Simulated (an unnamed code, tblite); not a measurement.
# BAsO4 with GFN1-xTB from a Python script

These are simulated results from tblite 0.8.0, not measurements. The cell began as a measured structure and was relaxed with r2SCAN in plane waves (unnamed code). All runs are without spin polarisation.

Space group I-4 (No. 82), tetragonal; a = 4.485 Å, c = 6.813 Å in the conventional setting, 11.42 Å³ an atom. B is surrounded by 4 O at 1.47 Å; As is surrounded by 4 O at 1.69 Å; O is surrounded by 1 B at 1.47 Å and 1 As at 1.69 Å.

tblite solves periodic systems at the zone centre alone, so the script builds a cluster of 2×2×2 conventional cells (96 atoms), which folds in a coarse mesh of k points.

run.py reads:

```python
import json
from ase import Atoms
from ase.build import make_supercell
from ase.units import Bohr, GPa, Hartree
from tblite.interface import Calculator

atoms = Atoms(['B', 'As', 'O', 'O', 'O', 'O'],
              cell=[[-2.24257099, 2.24257099, 3.4066319], [2.24257099, -2.24257099, 3.4066319], [2.24257099, 2.24257099, -3.4066319]],
              scaled_positions=[[0.75, 0.25, 0.5], [0.0, 0.0, 0.0], [0.407980319, 0.290498006, 0.433418818], [0.709501994, 0.142920812, 0.117482313], [0.857079188, 0.974561501, 0.566581182], [0.025438499, 0.592019681, 0.882517687]],
              pbc=True)
cluster = make_supercell(atoms, [[0, 2, 2], [2, 0, 2], [2, 2, 0]])
calc = Calculator('GFN1-xTB', cluster.numbers, cluster.positions / Bohr, lattice=cluster.cell[:] / Bohr, periodic=cluster.pbc)
calc.set('temperature', 0.02 / Hartree)
calc.set('max-iter', 150)
res = calc.singlepoint()
levels = res.get('orbital-energies') * Hartree
nv = round(res.get('orbital-occupations').sum() / 2)
cells = len(cluster) // len(atoms)
out = {'energy_per_cell': res.get('energy') * Hartree / cells, 'homo': levels[nv - 1], 'lumo': levels[nv],
       'stress': (-res.get('virial') * Hartree / cluster.get_volume() / GPa).tolist(), 'charges': res.get('charges')[:len(atoms)].tolist(), 'electrons': 2 * nv / cells}
json.dump(out, open('results.json', 'w'))
for key, value in out.items():
    print(key, value)
```

Command: `python run.py`.

Output:

```
------------------------------------------------------------
  cycle        total energy    energy error   density error
------------------------------------------------------------
      1     -313.0126912106  -3.1375297E+02   1.0871443E+00
      2     -363.3095930033  -5.0296902E+01   1.6456400E+00
      3     -341.5901454886   2.1719448E+01   5.8188283E-01
      4     -363.6807070966  -2.2090562E+01   1.2324969E-01
      5     -363.6235505476   5.7156549E-02   7.2636799E-02
      6     -363.7555489019  -1.3199835E-01   4.0509037E-02
      7     -363.8161095478  -6.0560646E-02   1.7268234E-02
      8     -363.8234886646  -7.3791168E-03   1.2147309E-02
      9     -363.8305445459  -7.0558814E-03   2.7181240E-03
     10     -363.8308669914  -3.2244544E-04   5.7522271E-04
     11     -363.8308699690  -2.9776104E-06   3.2515634E-04
     12     -363.8308748680  -4.8989999E-06   1.0784568E-04
     13     -363.8308755650  -6.9703077E-07   2.1250080E-05
     14     -363.8308755862  -2.1175822E-08   5.1325690E-06
------------------------------------------------------------

energy_per_cell -618.7714001974513
homo -16.386829903908836
lumo -8.728487192980191
stress [[0.7414342536315426, -2.1841912394550823e-06, 2.8231334505305667e-06], [-2.184191239455675e-06, 0.7414344914823678, -9.426431116480681e-07], [2.823133449985595e-06, -9.426431112111171e-07, 2.0220620185489144]]
charges [0.7810720035997849, 0.4743053529731025, -0.3138453297866677, -0.31384579995090656, -0.31384401308390997, -0.313846871336547]
electrons 32.0
```

The cycle table is in hartree for the whole cluster, and the lines after it are in eV (the energy for one cell). The printed stress is in GPa and positive in compression, and the pressure is its mean diagonal.

GFN1-xTB gives a gap of 7.66 eV. On the same cell, plane-wave PBE (unnamed code, 8×8×8 k points and the special points) gives a gap of 4.86 eV and r2SCAN a gap of 5.52 eV; on shared hosts these took about 14 and 31 core-seconds on the 6-atom cell. Semilocal gaps usually lie below measured ones. xTB was fitted to molecules, so gaps, charges and pressures of solids can be far off, and the gap also depends on the size of the cluster.

The same script was run on cells scaled at fixed shape and fractional coordinates:

| volume (Å³/atom) | energy (meV/atom) | pressure (GPa, positive in compression) | gap (eV) |
| --- | --- | --- | --- |
| 10.05 | 122.3 | 30.63 | 10.05 |
| 10.74 | 30.0 | 13.50 | 8.75 |
| 11.42 | 0.0 | 1.17 | 7.66 |
| 12.11 | 15.1 | -7.77 | 6.74 |
| 12.79 | 63.0 | -14.29 | 5.96 |

A Birch-Murnaghan fit puts the minimum at 11.50 Å³/atom, 0.7 % above the given cell, with a bulk modulus of 169 GPa at fixed shape.

xTB was fitted mostly to molecules, and a small cluster samples few k points, so gaps, pressures and kinks along a curve can be far from a solid's.

The runs are scalar-relativistic, without spin-orbit coupling.
